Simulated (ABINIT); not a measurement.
The system is AlGaN2.

```
Ga Al N
1.0
     3.14528    0.00000    0.00000
    -1.57264    2.72389    0.00000
     0.00000    0.00000    5.09689
Ga Al N
1 1 2
Direct
  0.66667 0.33333 0.49717
  0.00000 0.00000 0.99926
  0.00000 0.00000 0.62816
  0.66667 0.33333 0.11180
```

The cell comes from a database or a generator and needn't be the stable form of this composition.

Base run:

```yaml
Program: ABINIT 10.8.3 (patched build)
Functional: BLYP
Potentials_or_basis: PseudoDojo NC SR PBE v0.5 stringent
Cutoff: 1442 eV
k_mesh: 8 × 8 × 4
Occupations: fermi-dirac, width 0.05 eV
Spin: no spin polarisation
```

Its results: band gap on the k mesh 3.02 eV, direct; largest force 0.117 eV/Å.

Task: The run is repeated on the same cell with these changes: functional from BLYP to r2SCAN; potentials or basis from PseudoDojo NC SR PBE v0.5 stringent to SG15 NC PBE v1.2; cutoff from 1442 eV to 1497 eV. What comes out?

Result: Band gap on the k mesh 3.16 eV, direct; largest force 0.165 eV/Å.

Caveats: the potentials were made for another functional, which shifts forces and pressure.

Wall times with 4 atoms in the input: BLYP single point, 3.1 min on one thread of AMD EPYC 7R43 (Zen 3); r2SCAN single point, 5.6 min on one thread of AMD EPYC 9R45 (Zen 5). Launch command: `abinit run.abi > log 2>&1`. The times give a sense of scale, and aren't a controlled comparison. The hosts were shared with other jobs.
